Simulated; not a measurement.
Crystal: Ge2Mo.

```xyz
3
Lattice="-1.6601 1.6601 4.0932 1.6601 -1.6601 4.0932 1.6601 1.6601 -4.0932" Properties=species:S:1:pos:R:3 pbc="T T T"
Mo    0.0000    0.0000    0.0000
Ge    0.0000    0.0000    2.7697
Ge    0.0000    0.0000    5.4167
```

The cell comes from a database or a generator and needn't be the stable form of this composition.

Base run:

* Program: an electronic-structure code
* Functional: r2SCAN
* Potentials or basis: built-in PAW
* Cutoff: 500 eV (not typed: the program's choice for these potentials)
* k mesh: 11 × 11 × 11
* Occupations: fermi-dirac, width 0.05 eV
* Spin: no spin polarisation

Its results: band gap on the k mesh none (metal or under the smearing width); pressure 0.0 GPa.

The run is repeated on the same cell with these changes: functional from r2SCAN to LDA; cutoff from 500 eV (not typed: the program's choice for these potentials) to 420 eV (not typed: the program's choice for these potentials). What comes out?

Band gap on the k mesh none (metal or under the smearing width); pressure -5.9 GPa.

Caveats: the PAW data sets come from PBE, with cores solved anew for the run's functional, which leaves a small shift of forces and pressure.

Wall time of the runs with 3 atoms in the input: LDA band structure, 7.8 s; r2SCAN band structure, 13 s. They ran on 2 threads of Arm Neoverse V1. The times give a sense of scale, and aren't a controlled comparison. The hosts were shared, so the times are rough. The program was a development build.
